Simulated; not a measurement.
Runs of the program on NaCl. It takes space group Pm-3m (No. 221, cubic). Conventional cell: a = 3.502 Å, b = 3.502 Å, c = 3.502 Å, α = 90.00°, β = 90.00°, γ = 90.00°. Cl (site symmetry m-3m) is surrounded by 8 Na at 3.03 Å. Around Na (site symmetry m-3m) lie 8 Cl at 3.03 Å. Measurements of this composition are mostly on another form, of space group No. 225.

```csv
task,level,cell,k mesh,smearing,q mesh,points for each segment of the path,atoms under strain,gap on the mesh (eV),pressure (GPa),relaxed volume (Å³/atom)
relaxation of cell and atoms,RPBE+D3(BJ),relaxed,8 × 8 × 8,fermi-dirac 0.05 eV,-,-,-,5.51,0.0,16.08
phonons,LDA,as given,6 × 6 × 6,fixed,2 × 2 × 2,8,-,3.60,-,-
relaxation of cell and atoms,PBEsol+D4,relaxed,8 × 8 × 8,fermi-dirac 0.05 eV,-,-,-,4.06,0.0,20.12
elastic constants,LDA,as given,6 × 6 × 6,fixed,-,-,relaxed,3.60,-3.1,-
relaxation of cell and atoms,RPBE+D4,relaxed,8 × 8 × 8,fermi-dirac 0.05 eV,-,-,-,4.24,0.0,21.65
relaxation of cell and atoms,revPBE+D4,relaxed,8 × 8 × 8,fermi-dirac 0.05 eV,-,-,-,4.22,0.0,(b)
relaxation of cell and atoms,revPBE+D3(BJ),relaxed,8 × 8 × 8,fermi-dirac 0.05 eV,-,-,-,4.44,0.0,20.29
relaxation of cell and atoms,PBEsol+D3(BJ),relaxed,8 × 8 × 8,fermi-dirac 0.05 eV,-,-,-,4.21,0.0,(a)
```

Alike in all rows: potentials or basis built-in PAW; no spin polarisation; cutoff (eV) 420.

Fill in the values left out.

(a) 19.29; (b) 21.61.

Caveats: the PAW data sets come from PBE, with cores solved anew for the run's functional, which leaves a small shift of forces and pressure; the plane-wave basis is chosen anew once the cell has moved, so the energies of steps on either side of that aren't comparable (some runs); the volume moved by over 15 % (some runs); some modes are imaginary (some runs); the cell is more than 3 GPa from zero pressure, which shifts response properties (some runs); the elastic tensor has a negative eigenvalue, so either the cell is unstable as it stands or the mesh is too thin (some runs).

A k mesh can miss the band edges.

Runs at the PBE level aren't shown here.

Timing: 8 timed runs behind this took 2.9 to 20 s of wall time each (median 3.7 s), on 2 threads of Intel Xeon at 2.7 GHz. For example: revPBE+D4 cell relaxation (2 atoms), 2.9 s; RPBE+D4 cell relaxation (2 atoms), 3.3 s; LDA elastic-constant run (2 atoms), 3.6 s; PBEsol+D3(BJ) cell relaxation (2 atoms), 3.7 s; RPBE+D3(BJ) cell relaxation (2 atoms), 4.5 s; LDA phonon run, 20 s. Launch command: `dft run input.yaml --threads 2 --pin off --max-ram 5632MiB --backend cpu --events-out ev --progress --plain --runs-dir out`. The times give a sense of scale, and aren't a controlled comparison. The hosts were shared with other jobs. The program was a development build.
